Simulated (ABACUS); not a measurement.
MgSe, 2 atoms in the cell. It takes space group Fm-3m (No. 225, cubic). The conventional cell has a = 5.451 Å, b = 5.451 Å, c = 5.451 Å, α = 90.00°, β = 90.00°, γ = 90.00°. Se (site symmetry m-3m) has 6 Mg at 2.73 Å as nearest neighbours. Mg (site symmetry m-3m) has 6 Se at 2.73 Å as nearest neighbours. 

```yaml
Program: ABACUS 3.10.1
Task: relaxation of cell and atoms
Functional: PBEsol
Potentials_or_basis: PseudoDojo NC SR 0.5 PBE stringent
Cutoff: 1429 eV
Density_cutoff: 5714 eV
Basis: plane waves
k_mesh: 6 × 6 × 6
Occupations: fermi-dirac, width 0.05 eV
Spin: no spin polarisation
Radial_cutoff_of_the_potentials_pseudo_rcut: 7 bohr
Max_steps_of_the_relaxation: 60
Force_threshold: 0.02 eV/Å
Optimiser: cg
Stress_threshold: 0.2 kbar
SCF_threshold_on_the_density: 1e-08
Max_SCF_steps: 100
Eigensolver: dav
Mixing: broyden
Mixing_share: 0.7
Symmetry_key: 1
Bands: 21
```

Potentials or basis: PseudoDojo NC SR 0.5 PBE stringent, plane waves.

Launch:

```bash
$ OMP_NUM_THREADS=1 mpirun -np 4 abacus > log
```

Hardware: 4 MPI ranks on Intel(R) Xeon(R) 6975P-C (Granite Rapids) (shared host).

**Question.** Estimate the wall time of this run.

**Answer.** Run time: 10 s on 4 MPI ranks on Intel(R) Xeon(R) 6975P-C (Granite Rapids), with other jobs on the host, peak memory 0.44 GiB a rank. Counts: scf iterations 12, k points 16, bands 21, ion steps 4, ranks 4.
